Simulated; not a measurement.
Here is a calculation.

File input.yaml:

```yaml
crystal:
  lattice:
    - [-2.4772904627, 2.4772904627, 3.6556712422]
    - [2.4772904627, -2.4772904627, 3.6556712422]
    - [2.4772904627, 2.4772904627, -3.6556712422]
  atoms:
    - { symbol: Si, position: [0.75, 0.25, 0.5] }
    - { symbol: Si, position: [0.0, 0.0, 0.0] }
    - { symbol: O, position: [0.875, 0.02821387, 0.65321387] }
    - { symbol: O, position: [0.77821387, 0.125, 0.15321387] }
    - { symbol: O, position: [0.97178613, 0.625, 0.84678613] }
    - { symbol: O, position: [0.375, 0.22178613, 0.34678613] }
hamiltonian:
  xc: pbe
  pseudopotentials: { kind: paw }
kpoints:
  mp_grid: { grid: [8, 8, 8] }
scf:
  occupations: { method: fermi_dirac, width: 0.05 }
basis:
  ecutwfc: "600 eV"
output:
  forces: true
  stress: true
  eigenvalues: true
```

Potentials or basis: built-in PAW.

The run is started by

```console
$ dft run input.yaml --threads 2 --pin off --max-ram 5632MiB --backend cpu --events-out ev --progress --plain --runs-dir out
```

Problem. Predict the largest force.

Solution. 0.271 eV/Å.

Problem. What does it give for the band gap on the k mesh?

Solution. 5.93 eV, direct.

Problem. Estimate the pressure.

Solution. 4.4 GPa.

Forces on the atoms (eV/Å):
```
Si   0.000  0.000  0.000
Si   0.000  0.000  0.000
O   -0.271  0.000  0.000
O    0.000 -0.271  0.000
O    0.000  0.271  0.000
O    0.271  0.000  0.000
```

A k mesh can miss the band edges. PBE gaps usually lie below the measured ones, often by a third to a half.

Timing: the PBE single point behind this (6 atoms in its input) took 6.4 s of wall time on 2 threads of Arm Neoverse V2, with a peak memory of 0.46 GiB. The host was shared, so the time is rough. The program was a development build.
